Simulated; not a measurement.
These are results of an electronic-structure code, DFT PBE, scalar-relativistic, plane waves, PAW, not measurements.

Structure of MgF2:

```
Mg F
1.0
     4.69593    0.00000    0.00000
     0.00000    4.70046    0.00000
     0.00000    0.00000    3.09290
Mg F
2 4
Direct
  0.50000 0.50000 0.50000
  0.00000 0.00000 0.00000
  0.80344 0.19629 0.50000
  0.19656 0.80371 0.50000
  0.30344 0.30371 0.00000
  0.69656 0.69629 0.00000
```

Settings: cutoff 420 eV, Γ-centred mesh 6×6×8 on the computed 6-atom cell, Gaussian smearing of 0.02 eV; no spin polarisation.

Levels along Γ–X–S–Y–Γ–Z–U–R–T–Z | X–U | Y–T | S–R, in eV from a zero inside the gap, sorted by energy at each point. Points in fractions of the primitive reciprocal vectors: Γ (0.000 0.000 0.000), X (0.500 0.000 0.000), S (0.500 0.500 0.000), Y (0.000 0.500 0.000), Z (0.000 0.000 0.500), U (0.500 0.000 0.500), R (0.500 0.500 0.500), T (0.000 0.500 0.500).
```tsv
point	k (1/Å, with 2π)	band 21	band 22	band 23	band 24	band 25	band 26
Γ	0.000	-4.13	-3.73	-3.73	-3.42	3.42	8.58
-	0.335	-4.20	-4.20	-3.77	-3.55	4.14	7.54
X	0.669	-4.36	-4.36	-3.78	-3.78	5.77	5.77
-	1.003	-4.44	-4.44	-3.90	-3.90	6.25	6.25
S	1.337	-4.32	-4.32	-4.14	-4.14	7.37	7.37
-	1.672	-4.44	-4.44	-3.90	-3.90	6.25	6.25
Y	2.006	-4.36	-4.36	-3.77	-3.77	5.77	5.77
-	2.341	-4.20	-4.20	-3.77	-3.55	4.14	7.54
Γ	2.675	-4.13	-3.73	-3.73	-3.42	3.42	8.58
-	3.183	-4.95	-3.91	-3.91	-3.69	5.02	9.78
Z	3.691	-4.47	-4.47	-4.22	-4.22	8.09	8.09
-	4.025	-4.29	-4.29	-4.14	-4.14	8.37	8.37
U	4.359	-4.11	-4.11	-4.04	-4.04	9.03	9.03
-	4.694	-4.08	-4.08	-3.96	-3.96	9.17	9.17
R	5.028	-3.98	-3.98	-3.88	-3.88	9.44	9.44
-	5.362	-4.08	-4.08	-3.96	-3.96	9.17	9.17
T	5.697	-4.11	-4.11	-4.04	-4.04	9.03	9.03
-	6.031	-4.29	-4.29	-4.14	-4.14	8.37	8.37
Z	6.365	-4.47	-4.47	-4.22	-4.22	8.09	8.09
X	6.365	-4.36	-4.36	-3.78	-3.78	5.77	5.77
-	6.873	-4.29	-4.29	-3.86	-3.86	6.92	6.92
U	7.381	-4.11	-4.11	-4.04	-4.04	9.03	9.03
Y	7.381	-4.36	-4.36	-3.77	-3.77	5.77	5.77
-	7.889	-4.29	-4.29	-3.86	-3.86	6.92	6.92
T	8.397	-4.11	-4.11	-4.04	-4.04	9.03	9.03
S	8.397	-4.32	-4.32	-4.14	-4.14	7.37	7.37
-	8.905	-4.06	-4.06	-4.01	-4.01	8.30	8.30
R	9.412	-3.98	-3.98	-3.88	-3.88	9.44	9.44
```

Run time: the PBE single point behind this (6 atoms in its input) took 53 s of wall time on one thread (processor not recorded). The program was a development build.
